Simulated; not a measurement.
CuCl: stiffness from a series of strains

```xyz
4
Lattice="3.9100 0.0000 0.0000 -1.9550 3.3862 0.0000 0.0000 0.0000 6.4200" Properties=species:S:1:pos:R:3 pbc="T T T"
Cu    0.0000    2.2574    0.0000
Cu    1.9550    1.1287    3.2100
Cl    0.0000    2.2574    2.4717
Cl    1.9550    1.1287    5.6817
```

Atom numbers follow the list: Cu1, Cu2, Cl3, Cl4.

Conventional cell: a = 3.910 Å, b = 3.910 Å, c = 6.420 Å, α = 90.00°, β = 90.00°, γ = 120.00°. Cu (atom 1) is surrounded by 4 Cl at 2.38 to 2.47 Å. Cl (atom 3) is surrounded by 4 Cu at 2.38 to 2.47 Å.

The cell is COD entry 9008865, as deposited and not checked against the literature; nothing was relaxed.

Level of theory: DFT, PBE, all-electron LAPW, scalar-relativistic.

Numerical set-up: a Γ-centred 12×12×7 k mesh, Fermi–Dirac smearing of 0.03 eV, basis error target 1 meV/atom, no spin polarisation.

The strain is applied along the Cartesian axes of the cell as listed (γ is the engineering shear, twice εxy = εyz = εzx). Fractional coordinates are held (clamped ions).

σ is the change of stress from the unstrained cell, whose pressure is -2.41 GPa (positive in compression); in σ tension is positive, so slopes are stress–strain coefficients at that pressure.

Only quantities that a quadratic follows smoothly over the whole series are listed; rougher ones are left out.

```tsv
γ	σxy (GPa)	σyz (GPa)
-0.0300	-0.72	-0.38
-0.0200	-0.47	-0.25
-0.0100	-0.23	-0.12
0.0000	0.00	0.00
0.0200	0.46	0.24
0.0300	0.68	0.35
```

Question: Fit the series and read off the stiffness at zero strain.

Answer: Least-squares fits y = p0 + p1 x + p2 x² to the rows give σxy (GPa): p1 = 23.3, p2 = -25; σyz (GPa): p1 = 12.2, p2 = -19.

Question: One run, at γ = 0.0100, is withheld. Predict its row.

Answer: The fits give 0.23, 0.12; the run gave 0.23, 0.12.

Run times: 7 timed runs behind this (inputs of 4 atoms) needed 74 s to 8.9 min of wall time each (median 7 min), on one thread of Intel Xeon 6975P-C (Granite Rapids), where recorded. Launch command of the longest: `dft run input.yaml --threads 1 --pin off --max-ram 6144MiB --backend cpu --events-out ev --progress --plain --runs-dir out`. Some hosts were shared, and the program was a development build.
